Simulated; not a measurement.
## Property card for Te$_{2}$Au

These are results of DFT PBEsol, scalar-relativistic, plane waves, PAW, not measurements.

Settings: cutoff 420 eV, Γ-centred mesh 12×12×8 on the computed 3-atom cell, Gaussian smearing of 0.10 eV; no spin polarisation.

The structure is relaxed at this level of theory with its symmetry kept. Whether it is the stable form of this composition wasn't checked.

It takes space group P-3m1 (No. 164, trigonal). The conventional cell has a = 4.156 Å, b = 4.156 Å, c = 5.083 Å, α = 90.00°, β = 90.00°, γ = 120.00°. Te (site symmetry 3m) has 3 Au at 2.81 Å and 3 Te at 3.22 Å as nearest neighbours. Around Au (site symmetry -3m) lie 6 Te at 2.81 Å.

```
Volume per atom                                                   : 171.0 bohr³
Formation energy from the elements' standard states (uncorrected) : -0.098 eV/atom
Kohn–Sham band gap                                                : none (metal)
Density of states at the Fermi level                              : 1.20 states/eV per cell
Löwdin character within 0.5 eV of the Fermi level                 : Te 5p 76 %, Au 5d 12 %, unprojected 5 %
Bulk modulus                                                      : 80 GPa
Its pressure derivative                                           : 5.4
Bader charges (e)                                                 : Te (2 in the cell) 0.18, Au (1 in the cell) -0.36
```

Spin-orbit coupling is left out, which matters for the bands of heavy elements.

Cost: 8 of the runs behind this took 0.79 s to 8.2 min of wall time each (median 96 s), on 1 to 4 threads of Intel Xeon 6975P-C (Granite Rapids) or Intel Xeon Platinum 8259CL (Skylake/Cascade Lake), where recorded. For example: PBEsol fixed-volume relaxation (4 runs), 90 s to 2.3 min each on one thread; PBEsol cell relaxation, 8.2 min on one thread. This isn't a like-for-like benchmark. Some hosts were shared with other jobs. The program was a development build.
